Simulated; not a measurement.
## Varying the input for HC

All trials start from this input:

```yaml
crystal:
  lattice:
    - [2.5281676507, 0.0, 0.0]
    - [-1.2640838253, 2.1894574105, 0.0]
    - [0.0, 0.0, 4.8734453]
  atoms:
    - { symbol: H, position: [0.33333333, 0.66666667, 0.77382808] }
    - { symbol: H, position: [0.66666667, 0.33333333, 0.22617192] }
    - { symbol: C, position: [0.33333333, 0.66666667, 0.54708427] }
    - { symbol: C, position: [0.66666667, 0.33333333, 0.45291573] }
basis:
  ecutwfc: 420
kpoints:
  mp_grid: { grid: [12, 12, 6] }
hamiltonian:
  xc: pbe
scf:
  occupations: { method: gaussian, width: 0.1 }
output:
  forces: true
  stress: true
  eigenvalues: true
```

Command:

```bash
dft run input.yaml --threads 1 --pin off --max-ram 1331MiB --backend cpu --events-out ev --progress --plain --runs-dir out
```

The run converges in 6 SCF iterations on 100 irreducible k-points: pressure 2.62 GPa, largest force 0.125 eV/Å, gap on the sampled k-points 3.40 eV.

These settings were drawn at random to show what each does; none of the numbers is a converged property of the crystal. Each trial's input is given as a difference from the reference's; energies are extrapolated to zero smearing where there is one, and pressure is positive in compression.

Trial 1:

```diff
-basis:
-  ecutwfc: 420
+basis: {}
 kpoints:
-  mp_grid: { grid: [12, 12, 6] }
+  mp_grid: { grid: [2, 6, 2] }
 hamiltonian:
-  xc: pbe
+  xc: revpbe
+  pseudopotentials: { kind: paw, accuracy: perfect }
 scf:
-  occupations: { method: gaussian, width: 0.1 }
+  occupations: { method: fixed }
+  convergence: { dr2_threshold: "1e-5 eV" }
+  max_iter: 84
 output:
+  polarization: {}
```

The program refuses the input:

```text
Error: YAML parse error: error: line 16 column 44: unknown variant `perfect`, expected one of standard, stringent, lanthanide_3plus
```

Next try, with these keys changed back:

```diff
 hamiltonian:
-  pseudopotentials: { kind: paw, accuracy: perfect }
```

The run converges in 6 SCF iterations on 12 irreducible k-points: pressure 6.50 GPa, largest force 0.495 eV/Å, gap on the sampled k-points 3.51 eV. It warns that the SCF threshold is loose for the forces; that the SCF threshold is loose for the stress; that the mesh lowers the symmetry. Forces of revPBE on these PAW sets can be off by 10 %.

Trial 2:

```diff
 basis:
-  ecutwfc: 420
+  ecutwfc: 280
+  precision: f64
 kpoints:
-  mp_grid: { grid: [12, 12, 6] }
+  mp_grid: { grid: [3, 3, 1] }
 hamiltonian:
-  xc: pbe
+  xc: pbesol
+  dispersion: none
 scf:
-  occupations: { method: gaussian, width: 0.1 }
+  occupations: { method: fermi_dirac, width: 0.025 }
+  lower_state_search: standard
+  mixing: { preconditioner: kerker_dos }
+  initial_density: { chi_scale: 0, normalization: atom }
+  convergence: { dr2_threshold: "1e-5 eV" }
+  max_iter: 52
 output:
+  efg: {}
```

The run converges in 6 SCF iterations on 3 irreducible k-points: pressure 1.33 GPa, largest force 1.197 eV/Å, gap on the sampled k-points 5.51 eV. It warns that the cutoff lies under the recommended one, 420 eV for these potentials; that the SCF threshold is loose for the forces; that the SCF threshold is loose for the stress.

Trial 3:

```diff
 kpoints:
-  mp_grid: { grid: [12, 12, 6] }
+  mp_grid: { kspacing: 1.3 }
 scf:
+  mixing: { algorithm: msr1 }
+  initial_density: { chi_scale: 0, normalization: atom }
+  max_iter: 95
+md:
+  timestep: 3.0
+  n_steps: 6
+  ensemble: nve
+  temperature: 300
+  initial_velocities: maxwell_boltzmann
+  seed: 16
```

The trajectory runs its 6 steps, with temperatures 300, 212, 66, 68, 228, 287, 162 K; at its end: pressure -7.90 GPa, largest force 1.209 eV/Å, gap on the sampled k-points 5.25 eV. It warns that the SCF threshold is loose for the stress.

Trial 4:

```diff
 basis:
-  ecutwfc: 420
+  ecutwfc: 540
 kpoints:
-  mp_grid: { grid: [12, 12, 6] }
+  mp_grid: { grid: [3, 3, 1] }
 hamiltonian:
-  xc: pbe
+  xc: pw92
 scf:
-  occupations: { method: gaussian, width: 0.1 }
+  occupations: { method: fermi_dirac, width: 0.037 }
```

The run converges in 6 SCF iterations on 3 irreducible k-points: pressure -4.30 GPa, largest force 1.458 eV/Å, gap on the sampled k-points 5.39 eV.

Trial 5:

```diff
 basis:
-  ecutwfc: 420
+  ecutwfc: 390
 kpoints:
-  mp_grid: { grid: [12, 12, 6] }
+  mp_grid: { grid: [8, 2, 7] }
 hamiltonian:
-  xc: pbe
+  xc: pbesol
 scf:
-  occupations: { method: gaussian, width: 0.1 }
+  occupations: { method: tetrahedron_uncorrected }
+  n_extra_bands: 20
+accuracy: medium
```

The run converges in 6 SCF iterations on 44 irreducible k-points: pressure 1.73 GPa, largest force 0.972 eV/Å, gap on the sampled k-points 3.34 eV. It warns that the printed bands weren't solved further after the SCF; that the cutoff lies under the recommended one, 420 eV for these potentials; that the mesh lowers the symmetry.

Trial 6 (volume scaled):

```diff
 crystal:
   lattice:
-    - [2.5281676507, 0.0, 0.0]
-    - [-1.2640838253, 2.1894574105, 0.0]
-    - [0.0, 0.0, 4.8734453]
+    - [2.2949491612, 0.0, 0.0]
+    - [-1.1474745806, 1.987484274, 0.0]
+    - [0.0, 0.0, 4.4238795636]
 hamiltonian:
-  xc: pbe
+  xc: blyp
 scf:
+  max_iter: 100
```

The run converges in 6 SCF iterations on 100 irreducible k-points: pressure 99.59 GPa, largest force 4.230 eV/Å, gap on the sampled k-points 3.10 eV. Forces of BLYP on these PAW sets can be off by 10 %.

Run times: 7 of the runs behind this (inputs of 4 atoms) needed 0.32 to 1.9 s of wall time each (median 0.82 s), on one thread (processor not recorded). For example: PBEsol single point (2 runs), 0.38 to 0.8 s each; revPBE single point, 0.82 s; BLYP single point, 0.97 s; PBE single point, 1 s; PBE dynamics run, 1.9 s. This isn't a like-for-like benchmark. The program was a development build.
